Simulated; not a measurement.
Sr₂H₃I (P-3m1) from a database of computed structures was relaxed with 4 functionals, cell and atoms free, the symmetry of the start kept (meshes: PBE 6×6×4, r2SCAN 6×6×4, PBEsol 6×6×4, LDA 6×6×4). No spin polarisation and no zero-point or thermal motion.

The LDA result:
```yaml
crystal:
  lattice:
    - [4.12352, 0.00000, 0.00000]
    - [-2.06176, 3.57107, 0.00000]
    - [0.00000, 0.00000, 7.39730]
  atoms:
    - { symbol: Sr, position: [0.66667, 0.33333, 0.68105] }
    - { symbol: Sr, position: [0.33333, 0.66667, 0.31895] }
    - { symbol: H, position: [0.00000, 0.00000, 0.50000] }
    - { symbol: H, position: [0.66667, 0.33333, 0.35474] }
    - { symbol: H, position: [0.33333, 0.66667, 0.64526] }
    - { symbol: I, position: [0.00000, 0.00000, 0.00000] }
```

It is trigonal, P-3m1 (No. 164); a = 4.124 Å, c = 7.397 Å in the conventional setting, 18.15 Å³ an atom. Sr is surrounded by 7 H at 2.40–2.73 Å and 3 I at 3.35 Å; H is surrounded by 6 Sr at 2.73 Å; H is surrounded by 4 Sr at 2.40–2.41 Å and 3 I at 3.54 Å; I is surrounded by 6 Sr at 3.35 Å and 6 H at 3.54 Å.

Problem. Order the functionals by the relaxed volume, smallest first.
A. r2SCAN
B. PBE
C. LDA
D. PBEsol

Solution. C (18.15 Å³/atom), D (18.93 Å³/atom), A (19.88 Å³/atom), B (20.06 Å³/atom).

Problem. How does the cell change with PBE?

Solution. a = 4.246 Å, c = 7.712 Å; the volume differs by +10.5 % from LDA's. Around Sr lie 7 H at 2.47–2.81 Å and 3 I at 3.49 Å; around H lie 6 Sr at 2.81 Å; around H lie 4 Sr at 2.47 Å and 3 I at 3.69 Å (further sites aren't listed).

Problem. How does the cell change with PBEsol?

Solution. a = 4.175 Å, c = 7.524 Å; the volume differs by +4.3 % from LDA's. Around Sr lie 7 H at 2.43–2.76 Å and 3 I at 3.41 Å; around H lie 6 Sr at 2.76 Å; around H lie 4 Sr at 2.43–2.44 Å and 3 I at 3.60 Å (further sites aren't listed).

Problem. Held at the r2SCAN cell, what mean stress do LDA and PBE find, and does its sign point to their own minimum?

Solution. Yes. LDA -3.09 GPa, and its relaxed volume is -8.7 % from r2SCAN's; PBE +0.28 GPa, and its relaxed volume is +0.9 % from r2SCAN's. Compression counts positive, so a positive stress asks for a larger cell.

Wall times with 6 atoms in the input: LDA single point, 3.3 s; PBE relaxation, 4.6 s; PBE band structure, 4.9 s; PBEsol relaxation, 7.3 s; LDA relaxation, 7.5 s; r2SCAN relaxation, 14 s. They ran on 4 threads of Arm Neoverse V2. Launch command: `dft run input.yaml --threads 4 --pin off --max-ram 5529MiB --backend cpu --events-out ev --progress --plain --runs-dir out`. Each time covers all that its run computed. The hosts were shared, and the program was a development build.
